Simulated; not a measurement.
Runs of the program on CuO. The typed cell holds 4 atoms: a = 2.880 Å, b = 2.880 Å, c = 5.176 Å, α = 89.81°, β = 89.81°, γ = 89.22°. The cell comes from a database or a generator and needn't be the stable form of this composition.

```csv
level,U,hubbard projectors,double counting,gap on the mesh (eV),pressure (GPa),relaxed volume (Å³/atom)
PBEsol,-,-,-,none,0.0,(a)
PBEsol+U,Cu d U = 4 eV,ortho-atomic (the default),fll (the default),none,0.0,10.80
PBEsol+U,Cu d U = 1 eV,ortho-atomic (the default),fll (the default),none,0.0,(b)
PBEsol+U,Cu d U = 2 eV,ortho-atomic (the default),fll (the default),none,0.0,10.73
PBEsol+U,Cu d U = 3 eV,ortho-atomic (the default),fll (the default),none,0.0,10.76
```

Alike in all rows: task relaxation of cell and atoms; potentials or basis built-in PAW; no spin polarisation; cell relaxed; k mesh 9 × 9 × 5; cutoff (eV) 420; smearing fermi-dirac 0.05 eV.

Question: Fill in the values left out.

Answer: (a) 10.67; (b) 10.69.

Caveats: the plane-wave basis is chosen anew once the cell has moved, so the energies of steps on either side of that aren't comparable; the run has no spin polarisation; the PAW data sets come from PBE, with cores solved anew for the run's functional, which leaves a small shift of forces and pressure; U without spin polarisation on a metal has little footing (some runs); semilocal functionals often make such compounds metallic where correlation or magnetic order opens a gap, which also shifts bond lengths (some runs).

A gap of «none» marks a metal or a gap under the smearing width.

Wall time of the runs with 4 atoms in the input: PBEsol cell relaxation, 1.9 min; PBEsol+U cell relaxation (4 runs), 3.2 to 3.8 min each. They ran on 2 threads of Intel Xeon at 2.5 GHz (Skylake/Cascade Lake). Launch command: `dft run input.yaml --threads 2 --pin off --max-ram 5632MiB --backend cpu --events-out ev --progress --plain --runs-dir out`. The times give a sense of scale, and aren't a controlled comparison. The hosts were shared, so the times are rough. The program was a development build.
